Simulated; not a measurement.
# TiAs (P6_3/mmc): a series of runs

The runs below take TiAs through single point, with PBE.

Program: an electronic-structure code. These are calculated values, not measurements. Logs are shortened: lines on timing, memory, paths and dates and some standing lists are left out, and cuts for length are marked.

## (1) The crystal as given

It takes space group P6_3/mmc (No. 194, hexagonal). Conventional cell: a = 3.680 Å, b = 3.680 Å, c = 6.024 Å, α = 90.00°, β = 90.00°, γ = 120.00°. Around As (site symmetry -6m2) lie 6 Ti at 2.60 Å. Ti (site symmetry -3m) has 6 As at 2.60 Å as nearest neighbours.

The cell is a database's computed one.

## (2) Single point, PBE

Input file input.yaml:

```yaml
crystal:
  lattice:
    - [3.6801875022, 0.0, 0.0]
    - [-1.8400937511, 3.1871358676, 0.0]
    - [0.0, 0.0, 6.02366704]
  atoms:
    - { symbol: As, position: [0.3333333333, 0.6666666667, 0.25] }
    - { symbol: As, position: [0.6666666667, 0.3333333333, 0.75] }
    - { symbol: Ti, position: [0.0, 0.0, 0.0] }
    - { symbol: Ti, position: [0.0, 0.0, 0.5] }
hamiltonian:
  xc: pbe
  pseudopotentials: { kind: paw }
kpoints:
  mp_grid: { grid: [8, 8, 5] }
scf:
  occupations: { method: gaussian, width: 0.022 }
output:
  forces: true
  stress: true
  eigenvalues: true
```

Potentials or basis: built-in PAW.

The run is started by

```console
$ dft run input.yaml --threads 2 --pin off --max-ram 5632MiB --backend cpu --events-out ev --progress --plain --runs-dir out
```

What it wrote:

```text
Warning: RAYON_NUM_THREADS=2 ignored (pool sized by the plan → 2); use --threads N
Engine: dft, x86_64-unknown-linux-gnu
Pseudopotentials: kind: paw
Pseudopotential: As, paw, valence charge 15, recommended cutoff 420 eV (normal), As.paw
Pseudopotential: Ti, paw, valence charge 12, recommended cutoff 420 eV (normal), Ti.paw
Functional definition: PBE
  parameter kappa = 0.804
  parameter beta = 0.06672455060314922
  exchange = pbe_x(kappa = kappa, mu = beta*pi^2/3)
  correlation = pbe_c(beta = beta)
Crystal: 4 atoms, lattice volume = 70.653 Å³
Basis set: ecut = 420 eV, 1389 PW (Γ), exchange–correlation on 50×50×90 points (8 copies of the dense FFT grid, shifted against one another)
Bands: 33, of which v1, the nominal top of the filled ones, is band 27 counted from 1 (26 counted from 0)
Symmetry: 24 space group operations
Space group: P63/mmc (ITA 194), of the structure as read, at distance tolerance 4.1e-5 Å
k-points: 30 of 320
Non-local potential: As, projectors of the file, l = 0: 2, l = 1: 2, l = 2: 3, l = 3: 1
Non-local potential: Ti, projectors of the file, l = 0: 3, l = 1: 2, l = 2: 3, l = 3: 1
PAW form: soft (Blöchl's): semilocal exchange-correlation on the pseudo side does not see the compensation charge
PAW one-centre angular grid: As, 590 points (default); XC on 64 Gauss nodes
PAW one-centre angular grid: Ti, 590 points (default); XC on 64 Gauss nodes
Initial density: superposition of atomic densities (neutral atoms: chi_scale 0, normalization atom), corrected by the library's trained network
Initial wavefunctions: pseudopotential atomic-orbital guess
Functional: x = pbe(κ = 0.804, μ = 0.2195149727645171), c = pbe(β = 0.06672455060314922)
SCF iter   1: F=—  HF=-14715.250705 eV  |F-HF|=—  |Δ(HF+E_count)|=         —  Δρ=2.13e-3  dr2=2.78e-3  ethr=1.77e-3  ⟨swp⟩=6.0  Hψ=3645  notcnv=0
preconditioner: auto → Kerker (q_TF=auto, 2.609 Å⁻¹)  [metal: Δε(μ)=0.003 eV  Ē_g=5.953 eV  σ=0.022 eV  W_gap=0.08  n_scr=22 (ndim 8)  ℏωp=18.7 eV  f_vac=0.000  D(μ)=10.71/eV (n_scr^D=160)]
SCF iter   2: F=—  HF=-14715.250159 eV  |F-HF|=—  |Δ(HF+E_count)|=   5.47e-4  Δρ=1.17e-3  dr2=9.11e-4  ethr=5.14e-6  ⟨swp⟩=2.7  Hψ=2100  notcnv=0  defer=40
SCF iter   3: F=—  HF=-14715.250252 eV  |F-HF|=—  |Δ(HF+E_count)|=   9.30e-5  Δρ=3.42e-4  dr2=1.19e-4  ethr=1.69e-6  ⟨swp⟩=2.0  Hψ=1700  notcnv=0  defer=40
SCF iter   4: F=—  HF=-14715.250190 eV  |F-HF|=—  |Δ(HF+E_count)|=   6.15e-5  Δρ=1.61e-4  dr2=2.77e-5  ethr=2.20e-7  ⟨swp⟩=2.0  Hψ=1679  notcnv=0  defer=40
SCF iter   5: F=—  HF=-14715.250200 eV  |F-HF|=—  |Δ(HF+E_count)|=   1.03e-5  Δρ=5.62e-5  dr2=1.67e-6  ethr=5.13e-8  ⟨swp⟩=2.0  Hψ=1220  notcnv=0  defer=40
SCF iter   6: F=-14715.250201 eV  HF=-14715.250201 eV  |F-HF|=1.85e-8  |Δ(HF+E_count)|=   4.33e-7  Δρ=9.52e-6  dr2=4.55e-8  ethr=1.85e-10  ⟨swp⟩=5.8  Hψ=4176  notcnv=0
SCF 1 converged in 6 iterations: F = -14715.250201 eV  dr2 = 4.55e-8
SCF converged after 6 iterations
Free energy (F): -14715.250201 eV
Harris-Foulkes:  -14715.250201 eV  (|F-HF|=1.85e-8)
Internal energy: -14715.247569 eV  (E = F + TS)
E sigma→0 (E₀):  -14715.248885 eV
Entropy (-TS):   -0.002632 eV (-0.658 meV/atom)
Fermi energy:    13.349002 eV
--- Per-component energies (eV) ---
  E_band       = -704.086302
  E_kinetic    = 754.813424
  E_local      = -4720.286941  (includes V_loc(G=0)·N_el)
  E_nonlocal   = -1324.486237
  E_hartree    = 2435.550338
  E_xc         = -356.149586
  E_vxc        = -406.336124  (∫ρ·V_xc dr)
  E_paw        = -5766.486104  (= ΣΔE_a)
  E_vpaw       = 121.112660  (= ΣTr[D̂ρ^β])
  E_aug_tail   = 0.000264  (compensation charges beyond the density's cutoff)
  E_ewald      = -5738.202728
  E_smearing   = -0.002632  (= −TS)
  E_closure    = 0.000000  (closes the sum)
  Σ components = -14715.250201   (vs F -14715.250201, Δ=0.00e0)
--- Forces (eV/Å), atoms counted from 1 ---
  atom   1  As     0.00000000    -0.00000000     0.00000000
  atom   2  As     0.00000000     0.00000000     0.00000000
  atom   3  Ti    -0.00000000    -0.00000000    -0.00000000
  atom   4  Ti     0.00000000    -0.00000000     0.00000000
  max |Σ_I F_I| component: 5.26e-31 eV/Å
--- Stress (GPa, compression-positive) ---
        0.507796       0.000000       0.000000
        0.000000       0.507796       0.000000
        0.000000       0.000000       2.153679
  P = ⅓ Tr σ = 1.0564 GPa (10.564 kbar)
--- Band table (eV; the first three rows and the last of 30) ---
  k-point 0: bands = ["-44.0042", "-43.9762", "-22.0481", "-22.0481", "-22.0400", "-22.0400", "-22.0303", "-22.0303", "-22.0284", "-22.0271", "-22.0189", "-22.0189", "-20.3113", "-20.3113", "-20.2896", "-20.2812", "-20.2812", "-20.0128", "0.5183", "2.6150", "7.3542", "10.4498", "10.4498", "11.9734", "13.1261", "13.1261", "13.2682", "13.2682", "14.0972", "14.1403", "14.1403", "14.8410", "14.8410"]
  k-point 1: bands = ["-44.0016", "-43.9789", "-22.0478", "-22.0478", "-22.0420", "-22.0420", "-22.0282", "-22.0280", "-22.0280", "-22.0272", "-22.0195", "-22.0195", "-20.3084", "-20.3084", "-20.2841", "-20.2841", "-20.2637", "-20.0398", "0.6595", "2.3041", "7.8762", "10.5932", "10.5932", "11.7013", "12.5726", "12.5726", "13.2318", "13.2318", "13.8273", "14.2721", "14.2721", "15.3582", "15.3582"]
  k-point 2: bands = ["-43.9946", "-43.9859", "-22.0469", "-22.0469", "-22.0449", "-22.0449", "-22.0279", "-22.0275", "-22.0242", "-22.0242", "-22.0212", "-22.0212", "-20.3009", "-20.3009", "-20.2916", "-20.2916", "-20.1953", "-20.1098", "1.0643", "1.6669", "9.1186", "10.5917", "11.0166", "11.0166", "11.6961", "11.6961", "13.5269", "13.5269", "13.9346", "13.9346", "14.0023", "14.7820", "16.5070"]
  k-point 29: bands = ["-43.9897", "-43.9813", "-22.0520", "-22.0506", "-22.0456", "-22.0443", "-22.0241", "-22.0240", "-22.0219", "-22.0188", "-22.0174", "-22.0170", "-20.3605", "-20.3477", "-20.3373", "-20.3241", "-20.1693", "-20.0870", "2.6703", "2.6758", "8.4015", "8.5881", "9.5019", "10.0413", "10.6296", "10.6410", "13.4632", "13.5859", "14.2101", "14.5787", "14.7512", "14.9919", "15.2086"]
```

Wall time 3.9 s (2 threads of Intel Xeon at 2.50GHz (Skylake/Cascade Lake), shared host); peak memory 0.41 GiB.

What came out:

- Free energy: -14715.2502 eV
- Pressure: 1.1 GPa
- Band gap on the k mesh: none (metal or under the smearing width)

## (3) Single point, PBE

Edit input.yaml of step 2 so:

```diff
@@ -16,3 +16,3 @@
 scf:
-  occupations: { method: gaussian, width: 0.022 }
+  occupations: { method: gaussian, width: 0.023 }
 output:
```

Potentials or basis: built-in PAW.

The run is started by

```console
$ dft run input.yaml --threads 2 --pin off --max-ram 5632MiB --backend cpu --events-out ev --progress --plain --runs-dir out
```

What it wrote:

```text
Warning: RAYON_NUM_THREADS=2 ignored (pool sized by the plan → 2); use --threads N
Engine: dft, x86_64-unknown-linux-gnu
Pseudopotentials: kind: paw
Pseudopotential: As, paw, valence charge 15, recommended cutoff 420 eV (normal), As.paw
Pseudopotential: Ti, paw, valence charge 12, recommended cutoff 420 eV (normal), Ti.paw
Functional definition: PBE
  parameter kappa = 0.804
  parameter beta = 0.06672455060314922
  exchange = pbe_x(kappa = kappa, mu = beta*pi^2/3)
  correlation = pbe_c(beta = beta)
Crystal: 4 atoms, lattice volume = 70.653 Å³
Basis set: ecut = 420 eV, 1389 PW (Γ), exchange–correlation on 50×50×90 points (8 copies of the dense FFT grid, shifted against one another)
Bands: 33, of which v1, the nominal top of the filled ones, is band 27 counted from 1 (26 counted from 0)
Symmetry: 24 space group operations
Space group: P63/mmc (ITA 194), of the structure as read, at distance tolerance 4.1e-5 Å
k-points: 30 of 320
Non-local potential: As, projectors of the file, l = 0: 2, l = 1: 2, l = 2: 3, l = 3: 1
Non-local potential: Ti, projectors of the file, l = 0: 3, l = 1: 2, l = 2: 3, l = 3: 1
PAW form: soft (Blöchl's): semilocal exchange-correlation on the pseudo side does not see the compensation charge
PAW one-centre angular grid: As, 590 points (default); XC on 64 Gauss nodes
PAW one-centre angular grid: Ti, 590 points (default); XC on 64 Gauss nodes
Initial density: superposition of atomic densities (neutral atoms: chi_scale 0, normalization atom), corrected by the library's trained network
Initial wavefunctions: pseudopotential atomic-orbital guess
Functional: x = pbe(κ = 0.804, μ = 0.2195149727645171), c = pbe(β = 0.06672455060314922)
SCF iter   1: F=—  HF=-14715.250825 eV  |F-HF|=—  |Δ(HF+E_count)|=         —  Δρ=2.13e-3  dr2=2.78e-3  ethr=1.77e-3  ⟨swp⟩=6.1  Hψ=3644  notcnv=0
preconditioner: auto → Kerker (q_TF=auto, 2.609 Å⁻¹)  [metal: Δε(μ)=0.003 eV  Ē_g=5.953 eV  σ=0.023 eV  W_gap=0.07  n_scr=22 (ndim 8)  ℏωp=18.7 eV  f_vac=0.000  D(μ)=10.50/eV (n_scr^D=146)]
SCF iter   2: F=—  HF=-14715.250280 eV  |F-HF|=—  |Δ(HF+E_count)|=   5.45e-4  Δρ=1.17e-3  dr2=9.10e-4  ethr=5.14e-6  ⟨swp⟩=2.7  Hψ=2100  notcnv=0  defer=40
SCF iter   3: F=—  HF=-14715.250373 eV  |F-HF|=—  |Δ(HF+E_count)|=   9.33e-5  Δρ=3.42e-4  dr2=1.19e-4  ethr=1.69e-6  ⟨swp⟩=2.0  Hψ=1700  notcnv=0  defer=40
SCF iter   4: F=—  HF=-14715.250313 eV  |F-HF|=—  |Δ(HF+E_count)|=   6.02e-5  Δρ=1.61e-4  dr2=2.77e-5  ethr=2.20e-7  ⟨swp⟩=2.0  Hψ=1679  notcnv=0  defer=40
SCF iter   5: F=—  HF=-14715.250321 eV  |F-HF|=—  |Δ(HF+E_count)|=   8.79e-6  Δρ=5.64e-5  dr2=1.68e-6  ethr=5.13e-8  ⟨swp⟩=2.0  Hψ=1220  notcnv=0  defer=40
SCF iter   6: F=-14715.250322 eV  HF=-14715.250322 eV  |F-HF|=1.84e-8  |Δ(HF+E_count)|=   4.37e-7  Δρ=9.50e-6  dr2=4.54e-8  ethr=1.85e-10  ⟨swp⟩=5.8  Hψ=4193  notcnv=0
SCF 1 converged in 6 iterations: F = -14715.250322 eV  dr2 = 4.54e-8
SCF converged after 6 iterations
Free energy (F): -14715.250322 eV
Harris-Foulkes:  -14715.250322 eV  (|F-HF|=1.84e-8)
Internal energy: -14715.247503 eV  (E = F + TS)
E sigma→0 (E₀):  -14715.248912 eV
Entropy (-TS):   -0.002819 eV (-0.705 meV/atom)
Fermi energy:    13.349078 eV
--- Per-component energies (eV) ---
  E_band       = -704.084508
  E_kinetic    = 754.813921
  E_local      = -4720.289264  (includes V_loc(G=0)·N_el)
  E_nonlocal   = -1324.485837
  E_hartree    = 2435.552214
  E_xc         = -356.149642
  E_vxc        = -406.336203  (∫ρ·V_xc dr)
  E_paw        = -5766.486432  (= ΣΔE_a)
  E_vpaw       = 121.112176  (= ΣTr[D̂ρ^β])
  E_aug_tail   = 0.000264  (compensation charges beyond the density's cutoff)
  E_ewald      = -5738.202728
  E_smearing   = -0.002819  (= −TS)
  E_closure    = -0.000000  (closes the sum)
  Σ components = -14715.250322   (vs F -14715.250322, Δ=0.00e0)
--- Forces (eV/Å), atoms counted from 1 ---
  atom   1  As     0.00000000    -0.00000000     0.00000000
  atom   2  As     0.00000000     0.00000000     0.00000000
  atom   3  Ti    -0.00000000     0.00000000    -0.00000000
  atom   4  Ti     0.00000000    -0.00000000     0.00000000
  max |Σ_I F_I| component: 5.26e-31 eV/Å
--- Stress (GPa, compression-positive) ---
        0.507997       0.000000       0.000000
        0.000000       0.507997       0.000000
        0.000000       0.000000       2.155278
  P = ⅓ Tr σ = 1.0571 GPa (10.571 kbar)
--- Band table (eV; the first three rows and the last of 30) ---
  k-point 0: bands = ["-44.0042", "-43.9761", "-22.0480", "-22.0480", "-22.0400", "-22.0400", "-22.0303", "-22.0303", "-22.0283", "-22.0271", "-22.0189", "-22.0189", "-20.3112", "-20.3112", "-20.2896", "-20.2811", "-20.2811", "-20.0128", "0.5183", "2.6150", "7.3542", "10.4498", "10.4498", "11.9734", "13.1261", "13.1261", "13.2683", "13.2683", "14.0973", "14.1404", "14.1404", "14.8410", "14.8410"]
  k-point 1: bands = ["-44.0015", "-43.9788", "-22.0478", "-22.0478", "-22.0419", "-22.0419", "-22.0282", "-22.0280", "-22.0280", "-22.0272", "-22.0194", "-22.0194", "-20.3083", "-20.3083", "-20.2840", "-20.2840", "-20.2637", "-20.0398", "0.6595", "2.3041", "7.8763", "10.5933", "10.5933", "11.7012", "12.5727", "12.5727", "13.2319", "13.2319", "13.8273", "14.2722", "14.2722", "15.3582", "15.3582"]
  k-point 2: bands = ["-43.9945", "-43.9858", "-22.0469", "-22.0469", "-22.0449", "-22.0449", "-22.0278", "-22.0275", "-22.0242", "-22.0242", "-22.0212", "-22.0212", "-20.3008", "-20.3008", "-20.2915", "-20.2915", "-20.1954", "-20.1099", "1.0643", "1.6669", "9.1186", "10.5918", "11.0166", "11.0166", "11.6962", "11.6962", "13.5270", "13.5270", "13.9346", "13.9346", "14.0023", "14.7820", "16.5071"]
  k-point 29: bands = ["-43.9897", "-43.9812", "-22.0520", "-22.0506", "-22.0456", "-22.0443", "-22.0241", "-22.0239", "-22.0219", "-22.0188", "-22.0174", "-22.0169", "-20.3604", "-20.3476", "-20.3372", "-20.3240", "-20.1693", "-20.0870", "2.6704", "2.6758", "8.4016", "8.5881", "9.5019", "10.0413", "10.6296", "10.6410", "13.4632", "13.5859", "14.2101", "14.5787", "14.7513", "14.9920", "15.2087"]
```

Wall time 3.8 s (2 threads of Intel Xeon at 2.50GHz (Skylake/Cascade Lake), shared host); peak memory 0.41 GiB.

What came out:

| Item | Value |
| --- | --- |
| Free energy | -14715.2503 eV |
| Pressure | 1.1 GPa |
| Band gap on the k mesh | none (metal or under the smearing width) |

## (4) Single point, PBE

Edit input.yaml of step 3 so:

```diff
@@ -16,3 +16,3 @@
 scf:
-  occupations: { method: gaussian, width: 0.023 }
+  occupations: { method: gaussian, width: 0.024 }
 output:
```

The run is started by

```console
$ dft run input.yaml --threads 2 --pin off --max-ram 5632MiB --backend cpu --events-out ev --progress --plain --runs-dir out
```

Wall time 3.9 s (2 threads of Intel Xeon at 2.50GHz (Skylake/Cascade Lake), shared host); peak memory 0.41 GiB.

Results (log left out):

| Item | Value |
| --- | --- |
| Free energy | -14715.2504 eV |
| Pressure | 1.1 GPa |
| Band gap on the k mesh | none (metal or under the smearing width) |

Stress tensor (GPa, compression positive):
```
0.51 0.00 0.00
0.00 0.51 0.00
0.00 0.00 2.16
```

Levels at points of the mesh, in eV from the Fermi level:
| k point | band 23 | band 24 | band 25 | band 26 | band 27 | band 28 | band 29 | band 30 | band 31 | band 32 |
| --- | --- | --- | --- | --- | --- | --- | --- | --- | --- | --- |
| (0.00, 0.00, 0.00) | -2.90 | -1.38 | -0.22 | -0.22 | -0.08 | -0.08 | 0.75 | 0.79 | 0.79 | 1.49 |
| (0.00, -0.50, 0.00) | -3.53 | -3.06 | -2.93 | -1.54 | -1.46 | 0.56 | 1.01 | 1.05 | 1.28 | 1.54 |

## (5) Single point, PBE

Edit input.yaml of step 4 so:

```diff
@@ -16,3 +16,3 @@
 scf:
-  occupations: { method: gaussian, width: 0.024 }
+  occupations: { method: gaussian, width: 0.025 }
 output:
```

The run is started by

```console
$ dft run input.yaml --threads 2 --pin off --max-ram 5632MiB --backend cpu --events-out ev --progress --plain --runs-dir out
```

It took 3.6 s on 2 threads of Intel Xeon at 2.50GHz (Skylake/Cascade Lake), shared host; peak memory 0.41 GiB.

The run converged. Its results:

- Free energy: -14715.2506 eV
- Pressure: 1.1 GPa
- Band gap on the k mesh: none (metal or under the smearing width)

Stress tensor (GPa, compression positive):
```
0.51 0.00 0.00
0.00 0.51 0.00
0.00 0.00 2.16
```

Levels at points of the mesh, in eV from the Fermi level:
```tsv
k point	band 24	band 25	band 26	band 27	band 28	band 29	band 30	band 31
(0.00, 0.00, 0.00)	-1.38	-0.22	-0.22	-0.08	-0.08	0.75	0.79	0.79
(0.00, -0.50, 0.00)	-3.06	-2.93	-1.54	-1.46	0.56	1.01	1.05	1.28
```

## (6) Single point, PBE

Edit input.yaml of step 5 so:

```diff
@@ -16,3 +16,3 @@
 scf:
-  occupations: { method: gaussian, width: 0.025 }
+  occupations: { method: gaussian, width: 0.026 }
 output:
```

Potentials or basis: built-in PAW.

The run is started by

```console
$ dft run input.yaml --threads 2 --pin off --max-ram 5632MiB --backend cpu --events-out ev --progress --plain --runs-dir out
```

Run time: 3.8 s. Hardware: 2 threads of Intel Xeon at 2.50GHz (Skylake/Cascade Lake), shared host; peak memory 0.41 GiB.

Results (log left out):

```
Free energy            : -14715.2507 eV
Pressure               : 1.1 GPa
Band gap on the k mesh : none (metal or under the smearing width)
```

Stress tensor (GPa, compression positive):
```
0.51 0.00 0.00
0.00 0.51 0.00
0.00 0.00 2.16
```

Levels at points of the mesh, in eV from the Fermi level:
| k point | band 25 | band 26 | band 27 | band 28 | band 29 | band 30 |
| --- | --- | --- | --- | --- | --- | --- |
| (0.00, 0.00, 0.00) | -0.22 | -0.22 | -0.08 | -0.08 | 0.75 | 0.79 |
| (0.00, -0.50, 0.00) | -2.93 | -1.54 | -1.46 | 0.56 | 1.01 | 1.05 |

## (7) Overview

```csv
smearing,gap on the mesh (eV),pressure (GPa)
gaussian 0.022 eV,none,1.1
gaussian 0.023 eV,none,1.1
gaussian 0.024 eV,none,1.1
gaussian 0.025 eV,none,1.1
gaussian 0.026 eV,none,1.1
```

Alike in all rows: task single point; level PBE; potentials or basis built-in PAW; no spin polarisation; cell as given; k mesh 8 × 8 × 5; cutoff (eV) 420.

Every run on the cell as given and a fine mesh finds a metal.

Total energies depend on the potentials used, so only differences within one code and one set of settings carry meaning.
